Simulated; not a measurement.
A run of the program is set up as follows.

The input input.yaml:

```yaml
crystal:
  lattice:
    - [0.0, 2.179, 2.179]
    - [2.179, 0.0, 2.179]
    - [2.179, 2.179, 0.0]
  atoms:
    - { symbol: Si, position: [0.0, 0.0, 0.0] }
    - { symbol: C, position: [0.75, 0.75, 0.75] }
hamiltonian:
  xc: r2scanh
  pseudopotentials: { kind: paw }
kpoints:
  mp_grid: { grid: [6, 6, 6] }
  band_path:
    path:
      - [[0.0, 0.0, 0.0], [0.5, 0.0, 0.5], [0.5, 0.25, 0.75], [0.375, 0.375, 0.75], [0.0, 0.0, 0.0], [0.5, 0.5, 0.5], [0.625, 0.25, 0.625], [0.5, 0.25, 0.75], [0.5, 0.5, 0.5], [0.375, 0.375, 0.75]]
      - [[0.625, 0.25, 0.625], [0.5, 0.0, 0.5]]
    npoints: 4
scf:
  occupations: { method: fermi_dirac, width: 0.05 }
  n_extra_bands: 6
output:
  forces: true
  stress: true
  eigenvalues: true
  fatbands: false
```

Potentials or basis: built-in PAW.

Run with:

```bash
$ dft run input.yaml --threads 2 --pin off --max-ram 5632MiB --backend cpu --events-out ev --progress --plain --runs-dir out
```

Predict the band gap on the k mesh.

2.29 eV, indirect (least direct gap 5.73 eV).

What does it give for the band gap along the path?

2.29 eV, indirect (least direct gap 5.73 eV).

Predict the pressure.

-1.5 GPa.

Levels at the corners of the path, in eV from the valence-band top:
| point | band 1 | band 2 | band 3 | band 4 | band 5 | band 6 | band 7 | band 8 | band 9 |
| --- | --- | --- | --- | --- | --- | --- | --- | --- | --- |
| Γ | -16.72 | 0.00 | 0.00 | 0.00 | 7.51 | 8.56 | 8.56 | 8.56 | 15.97 |
| X | -11.48 | -8.34 | -3.44 | -3.44 | 2.29 | 5.44 | 15.99 | 15.99 | 16.87 |
| W | -11.25 | -7.49 | -5.35 | -4.96 | 6.39 | 10.89 | 11.02 | 11.16 | 16.21 |
| K | -11.49 | -7.77 | -5.91 | -2.80 | 4.15 | 9.12 | 13.52 | 14.24 | 14.85 |
| Γ | -16.72 | 0.00 | 0.00 | 0.00 | 7.51 | 8.56 | 8.56 | 8.56 | 15.97 |
| L | -12.99 | -9.13 | -1.14 | -1.14 | 6.66 | 8.45 | 8.45 | 11.70 | 18.18 |
| U | -11.49 | -7.77 | -5.91 | -2.80 | 4.15 | 9.12 | 13.52 | 14.24 | 14.85 |
| W | -11.25 | -7.49 | -5.35 | -4.96 | 6.39 | 10.89 | 11.02 | 11.16 | 16.21 |
| L | -12.99 | -9.13 | -1.14 | -1.14 | 6.66 | 8.45 | 8.45 | 11.70 | 18.18 |
| K | -11.49 | -7.77 | -5.91 | -2.80 | 4.15 | 9.12 | 13.52 | 14.24 | 14.85 |
| U | -11.49 | -7.77 | -5.91 | -2.80 | 4.15 | 9.12 | 13.52 | 14.24 | 14.85 |
| X | -11.48 | -8.34 | -3.44 | -3.44 | 2.29 | 5.44 | 15.99 | 15.99 | 16.87 |

Caveat: the PAW data sets come from PBE, with cores solved anew for the run's functional, which leaves a small shift of forces and pressure; the thresholds are loose for stress.

**Measured values to compare with.**

“Insight into the structural, elastic and electronic properties of a new orthorhombic 6O-SiC polytype”, 2020, pmc:7200658 quotes, for a bulk crystal of SiC: band gap 2.4 eV (indirect).

A measured gap of SiC is 2.4 eV (indirect; quoted in “Insight into the structural, elastic and electronic properties of a new orthorhombic 6O-SiC polytype”, 2020, pmc:7200658); the calculated 2.29 eV misses it by -0.11 eV. The value is that of r2SCANh, without temperature or zero-point motion.

Cost: the r2SCANh band structure behind this (2 atoms in its input) took 76 s of wall time on 2 threads of Intel Xeon at 2.8 GHz (Skylake/Cascade Lake), with a peak memory of 0.78 GiB. The host was shared, and the program was a development build.
